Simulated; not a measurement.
# TlBi2 (P6/mmm): equation of state

One table from this session's results is given with a row withheld; the runs are named, their logs left out.

Method: DFT r²SCAN, scalar-relativistic, plane waves, PAW.

## The structure to begin with

The structure is hexagonal, space group P6/mmm (No. 191). Conventional cell: a = 5.687 Å, b = 5.687 Å, c = 3.415 Å, α = 90.00°, β = 90.00°, γ = 120.00°. Tl (site symmetry 6/mmm) has 2 Tl at 3.41 Å and 12 Bi at 3.70 Å as nearest neighbours. Around Bi (site symmetry -6m2) lie 5 Bi at 3.28 to 3.41 Å and 6 Tl at 3.70 Å.

Coordinates:

```cif
data_structure
_symmetry_space_group_name_H-M 'P 1'
_symmetry_Int_Tables_number 1
_cell_length_a 5.6870
_cell_length_b 5.6870
_cell_length_c 3.4148
_cell_angle_alpha 90.000
_cell_angle_beta 90.000
_cell_angle_gamma 120.000
_cell_volume 95.64
loop_
_atom_site_label
_atom_site_type_symbol
_atom_site_fract_x
_atom_site_fract_y
_atom_site_fract_z
_atom_site_occupancy
Tl1 Tl 0.00000 0.00000 0.00000 1
Bi1 Bi 0.66667 0.33333 0.50000 1
Bi2 Bi 0.33333 0.66667 0.50000 1
```

This cell comes from an earlier session at r²SCAN: 31.881 Å³/atom at 0.02 GPa, on a 8×8×12 mesh.

Volume factors to run: 0.980, 1.020, 0.960, 1.040.

The first run:

The input, input.yaml:

```yaml
crystal:
  lattice:
    - [5.6487867357, 0.0, 0.0]
    - [-2.8243933679, 4.8919928137, 0.0]
    - [0.0, 0.0, 3.3918937117]
  atoms:
    - { symbol: Tl, position: [0.0, 0.0, 0.0] }
    - { symbol: Bi, position: [0.6666666667, 0.3333333333, 0.5] }
    - { symbol: Bi, position: [0.3333333333, 0.6666666667, 0.5] }
basis:
  ecutwfc: 500
  ecutrho_ratio: 4
kpoints:
  mp_grid: { grid: [8, 8, 12] }
hamiltonian:
  xc: r2scan
scf:
  occupations: { method: gaussian, width: 0.05 }
output:
  forces: true
  stress: true
  eigenvalues: true
relax:
  f_tol: 0.01
  max_steps: 40
  cell: { stress_tol: 0.1, fix: [volume] }
```

Launch:

```
$ dft run input.yaml --threads 2 --pin off --max-ram 5120MiB --backend cpu --events-out ev --progress --plain --runs-dir out
```

Among the steps run: Scaling the volume by 0.980; At 1.020 of the relaxed volume; At 0.960 of the relaxed volume; At 1.040 of the relaxed volume.

One of the session's tables, all rows but one given; the rest of the session is left out.

It belongs to the step «Energy and pressure against volume». 

| volume (Å³/atom) | energy (meV/atom) | pressure (GPa) |
| --- | --- | --- |
| 30.606 | 7.75 | 2.02 |
| 31.244 | 1.88 | 0.96 |
| 31.881 | 0.00 | 0.02 |
| 32.519 | ? | ? |
| 33.157 | 6.53 | -1.54 |

Q: Estimate the row for volume (Å³/atom) = 32.519 from the others.

Worked estimate for «energy (meV/atom)». A straight line through the neighbours (31.881, 0.00) and (33.157, 6.53) gives 0.00 + (6.53 − 0.00) × (32.519 − 31.881) / (33.157 − 31.881) = 3.27; a parabola fitted to 3 rows on both sides gives 1.55.

**Answer.** energy (meV/atom): 1.69; pressure (GPa): -0.81. In «energy (meV/atom)» the line misses by +1.58 and the parabola by -0.14.

Wall-clock times with 3 atoms in the input, where recorded: r2SCAN fixed-volume relaxation (4 runs), 27 to 40 s each; r2SCAN single point, 59 s. They ran on 2 threads of Arm Neoverse V1. This isn't a like-for-like benchmark. The hosts were shared with other jobs. The program was a development build.
